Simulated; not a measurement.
**Ionic part of the dielectric constant of GaP at 15 GPa, mode by mode**

Computed with DFT PBE, scalar-relativistic, plane waves, PAW. Settings: 420 eV plane-wave cutoff, Γ-centred 12×12×6 mesh, fixed occupations. No spin polarisation. Phonons by linear response, acoustic sum rule imposed.

It takes space group P6_3mc (No. 186, hexagonal). The conventional cell has a = 3.696 Å, b = 3.696 Å, c = 6.114 Å, α = 90.00°, β = 90.00°, γ = 120.00°. Ga (site symmetry 3m) has 4 P at 2.27 to 2.28 Å as nearest neighbours. P (site symmetry 3m) has 4 Ga at 2.27 to 2.28 Å as nearest neighbours.

Other phases may be more stable at this pressure. The run warned that the force constants aren't converged on this k mesh, so the frequencies and all that is formed from them are rough.

The primitive cell has V = 72.35 Å³ and ε∞,yy = 9.575. Each polar mode adds Δε = (4.92064×10⁷/V)·S/ν² along y, with S its oscillator strength in e²/amu, ν in cm⁻¹ and V in Å³.

Question: From these modes, find each Δε and ε0,yy.
```tsv
ν (cm⁻¹)	S_yy (e²/amu)
408.6	0.3195
```

Answer:
```
ν (cm⁻¹)    Δε
   408.6  1.30
```

The sum is 1.302, so ε0,yy = 10.88; the run's tensor has 10.88.

Question: Where do the longitudinal modes lie for a wave vector along y?

Answer: At 435 cm⁻¹. The Lyddane–Sachs–Teller product Π(ν_LO/ν_TO)² = 1.14 matches ε0/ε∞ = 1.14.

This wurtzite form isn't the usual stable structure of the compound at low pressure.

Cost: 1 run of about 5.5 core-minutes, on Intel Xeon Platinum 8488C (Sapphire Rapids) (shared hosts).